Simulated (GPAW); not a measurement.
Here is a GPAW 26.7.0 calculation.

File run.py:

```python
from ase.eos import EquationOfState
from ase.io import Trajectory, read
from ase.units import GPa
from gpaw import GPAW, PW

atoms = read('POSCAR')

traj = Trajectory('eos.traj', 'w')
volumes, energies = [], []
for x in [0.94, 0.96, 0.98, 1.0, 1.02, 1.04, 1.06]:
    a = atoms.copy()
    a.set_cell(atoms.cell * x**(1 / 3), scale_atoms=True)
    calc = GPAW(mode=PW(600),
                xc='PBE',
                kpts={'size': (8, 8, 8), 'gamma': True},
                occupations={'name': 'fermi-dirac', 'width': 0.05},
                nbands=19,
                convergence={'density': 1e-05, 'energy': 1e-05},
                maxiter=150,
                txt=f'eos-{x:.2f}.txt')
    a.calc = calc
    energies.append(a.get_potential_energy(force_consistent=True))
    volumes.append(a.get_volume())
    p = -a.get_stress()[:3].mean() / GPa
    calc.write(f'eos-{x:.2f}.gpw')
    traj.write(a)
    print(f'{x:.2f} {volumes[-1]:10.4f} A^3 {energies[-1]:14.6f} eV {p:9.3f} GPa', flush=True)

v0, e0, B = EquationOfState(volumes, energies, eos='birchmurnaghan').fit()
print(f'V0 = {v0:.4f} A^3, E0 = {e0:.6f} eV, B0 = {B / GPa:.2f} GPa')
```

File POSCAR:

```
YS
1.0
    0.0000000000      2.7436500000      2.7436500000
    2.7436500000      0.0000000000      2.7436500000
    2.7436500000      2.7436500000      0.0000000000
Y S
1 1
Direct
    0.5000000000      0.5000000000      0.5000000000
    0.0000000000      0.0000000000      0.0000000000
```

Potentials or basis: GPAW PAW data sets (gpaw-data 1.2.1), pw.

Launch:

```sh
$ OMP_NUM_THREADS=1 python run.py
```

Question: What does it give for the bulk modulus?

Answer: 94 GPa.

Question: What does it give for the pressure derivative of the bulk modulus?

Answer: 4.4.

Energy against volume, from the lowest point:
| volume (Å³/atom) | energy (meV/atom) |
| --- | --- |
| 19.414 | 45.19 |
| 19.827 | 24.70 |
| 20.240 | 10.77 |
| 20.653 | 2.74 |
| 21.066 | 0.00 |
| 21.479 | 2.05 |
| 21.892 | 8.39 |

PBE usually gives volumes a little too large and moduli too small. Zero-point motion and thermal expansion aren't in these numbers.

Run time: the PBE equation of state behind this (2 atoms in its input) took 2 min on one thread of Arm Neoverse V1. The host was shared with other jobs, which can slow a run.
